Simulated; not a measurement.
# Debugging a calculation of Al$_{3}$GaN$_{4}$

Intended: Al$_{3}$GaN$_{4}$, PBE, plane waves and PAW. The input:

```yaml
crystal:
  lattice:
    - [5.0376935905, 0.0, 0.0]
    - [0.0, 3.12543778, 0.0]
    - [-0.0033559659, 0.0, 5.4111720837]
  atoms:
    - { symbol: Al, position: [0.50009873, 0.5, 0.16728039] }
    - { symbol: Al, position: [0.00076357, 0.5, 0.83496431] }
    - { symbol: Al, position: [0.00088655, 0.0, 0.3315828] }
    - { symbol: Ga, position: [0.49971489, 0.0, 0.66616374] }
    - { symbol: "N", position: [0.11013543, 0.0, 0.66629554] }
    - { symbol: "N", position: [0.12258652, 0.5, 0.16717386] }
    - { symbol: "N", position: [0.62590355, 0.5, 0.84127752] }
    - { symbol: "N", position: [0.62350976, 0.0, 0.32526284] }
basis:
  ecutwfc: 130
kpoints:
  mp_grid: { grid: [6, 8, 4] }
hamiltonian:
  xc: pbe
scf:
  occupations: { method: gaussian, width: 0.02 }
  max_iter: 57
output:
  forces: true
  stress: true
  eigenvalues: true
```

Command:

```bash
dft run input.yaml --threads 2 --pin off --max-ram 5120MiB --backend cpu --events-out ev --progress --plain --runs-dir out
```

Output, shortened (HF is the Harris–Foulkes energy, dr2 the density residual in eV):

```text
Warning: basis.ecutwfc = 130 eV is below the records' recommended 420 eV, and the density's cutoff is lower with it unless basis.ecutrho_ratio is high enough to keep the records' density cutoff: compare with a run at a higher cutoff
Pseudopotential: Al, paw, valence charge 3, recommended cutoff 420 eV (normal)
Pseudopotential: Ga, paw, valence charge 13, recommended cutoff 420 eV (normal)
Pseudopotential: N, paw, valence charge 5, recommended cutoff 420 eV (normal)
Crystal: 8 atoms, lattice volume = 85.199 Å³
Basis set: ecut = 130 eV, 275 PW (Γ), exchange–correlation on 40×24×48 points (8 copies of the dense FFT grid, shifted against one another)
Bands: 29, of which v1, the nominal top of the filled ones, is band 21 counted from 1 (20 counted from 0)
Symmetry: 2 space group operations
Space group: Pm (ITA 6), of the structure as read, at distance tolerance 4.4e-5 Å
k-points: 70 of 192 (time reversal used)
Initial density: superposition of atomic densities, corrected by the library's trained network
SCF iter   1: HF=-6852.898941 eV  Δρ=2.84e-1  dr2=3.69e1
SCF iter   2: HF=-6822.782508 eV  Δρ=1.06e-1  dr2=4.18e0
SCF iter   3: HF=-6818.428346 eV  Δρ=1.79e-2  dr2=1.51e-1
automatic band count: iteration 3 solves 28 bands in place of 29: the levels show a gap, and the empty bands left out lie too high to hold charge; the band table lists the bands solved (type scf.n_extra_bands for more)
SCF iter   4: HF=-6818.398397 eV  Δρ=4.21e-3  dr2=1.50e-2
   ...
automatic band count: iteration 5 solves 27 bands in place of 28: the levels show a gap, and the empty bands left out lie too high to hold charge; the band table lists the bands solved (type scf.n_extra_bands for more)
SCF iter   7: HF=-6818.370910 eV  Δρ=1.36e-4  dr2=7.74e-6
SCF iter   8: HF=-6818.370911 eV  Δρ=4.30e-5  dr2=8.69e-7
SCF iter   9: F=-6818.370911 eV  HF=-6818.370911 eV  Δρ=6.35e-6  dr2=3.18e-8
SCF 1 converged in 9 iterations: F = -6818.370911 eV  dr2 = 3.18e-8
SCF converged after 9 iterations
Free energy (F): -6818.370911 eV
E sigma→0 (E₀):  -6818.370911 eV
Fermi energy:    9.652623 eV
--- Forces (eV/Å), atoms counted from 1 ---
  atom   1  Al    -0.37475212     0.00000000     0.37452560
  atom   2  Al     0.60053320     0.00000000     0.04046647
  atom   3  Al     0.32647055     0.00000000    -0.01834202
  atom   4  Ga    -0.22007461     0.00000000    -0.18069817
  atom   5  N      0.78983331     0.00000000     0.01207943
  atom   6  N     -0.27361767    -0.00000000    -0.09146419
  atom   7  N     -0.55226277    -0.00000000    -0.98367580
  atom   8  N     -0.32635863     0.00000000     0.84714117
--- Stress (GPa, compression-positive) ---
       -2.269599       0.000000      -0.289141
        0.000000      -5.513952      -0.000000
       -0.289146      -0.000000      -2.049937
  P = ⅓ Tr σ = -3.2778 GPa (-32.778 kbar)
```

**Question.** Which fault does the input hold?
A. A relaxation cut at too few steps
B. A total moment locked at a wrong value
C. One k-point for a metal
D. A cutoff far under the potentials' need
E. An SCF threshold too tight for the iterations allowed

**Answer.** D. The plane waves can't represent the pseudo-wavefunctions. The cure is the recommended cutoff.

Mended input, as a difference (which also takes the iteration limit of the reference run):

```diff
 basis:
-  ecutwfc: 130
+  ecutwfc: 420
 scf:
-  max_iter: 57
```

The mended run converges, with a pressure of 5.01 GPa, a gap on the mesh of 3.58 eV. The faulty run's energy lay 15.28 eV per atom higher.

The mended run took 14 s on 2 threads of Intel(R) Xeon(R) Processor @ 2.70GHz, with other jobs on the host, peak memory 0.45 GiB.